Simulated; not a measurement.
# Cs2S5: field gradients at two levels of theory

Cell: a Materials Project structure (computed, not necessarily an observed phase), taken as it stands.

Space group P2_12_12_1 (No. 19); a = 6.8818, b = 7.2703, c = 18.5718 Å.

```csv
site,Wyckoff,site symmetry,x,y,z
Cs1,4a,1,0.1132,0.5777,0.0174
Cs5,4a,1,0.5754,0.7567,0.3366
S9,4a,1,0.0895,0.0755,0.0273
S13,4a,1,0.4658,0.7636,0.1540
S17,4a,1,0.9308,0.1202,0.1183
S21,4a,1,0.9334,0.8961,0.1878
S25,4a,1,0.7512,0.6899,0.1490
```

One atom of each set is listed.

First run. Method: Kohn–Sham DFT, PBE, plane waves and PAW, scalar-relativistic, 420 eV cutoff, Γ-centred 5×4×2 k-points, Fermi–Dirac smearing 0.05 eV.

| site | V_zz (10²¹ V/m²) | η |
| --- | --- | --- |
| Cs1 | 3.37 | 0.73 |
| Cs5 | -4.15 | 0.98 |
| S9 | 27.1 | 0.21 |
| S13 | 27.5 | 0.22 |
| S17 | -24.0 | 0.66 |
| S21 | -24.9 | 0.58 |
| S25 | -23.8 | 0.67 |

Second run. The same atoms and settings, except that the functional is r2SCAN and the cutoff is 500 eV.

(1) What does the second run give?

Results:

(1) 

```tsv
site	V_zz	η	change of V_zz
Cs1	3.49	0.77	+0.12
Cs5	-4.39	0.96	-0.24
S9	27.6	0.20	+0.51
S13	28.0	0.22	+0.55
S17	-24.6	0.67	-0.58
S21	-25.4	0.59	-0.51
S25	-24.3	0.68	-0.50
```

The largest change of V_zz is on S17, from -24.0 to -24.6. In per cent, |V_zz| changes by +4 to +6 on Cs, +2 on S (all sites that start above 0.5).

Without spin–orbit coupling (the program notes it for Cs) the gradients can shift by some per cent, and by up to a factor of two, as the program warns.
For the first run: The largest force is 0.3 eV/Å, so the atoms aren't at the calculated equilibrium and relaxing them would move these values.

Of two timed runs behind this (inputs of 28 atoms), the shorter took 7.8 min of wall time and the longer 12 min, on 2 threads of Intel Xeon at 2.5 GHz (Skylake/Cascade Lake). Launch command: `dft run input.yaml --threads 2 --pin off --max-ram 5120MiB --backend cpu --events-out ev --progress --plain --runs-dir out`. The hosts were shared with other jobs. The program was a development build.
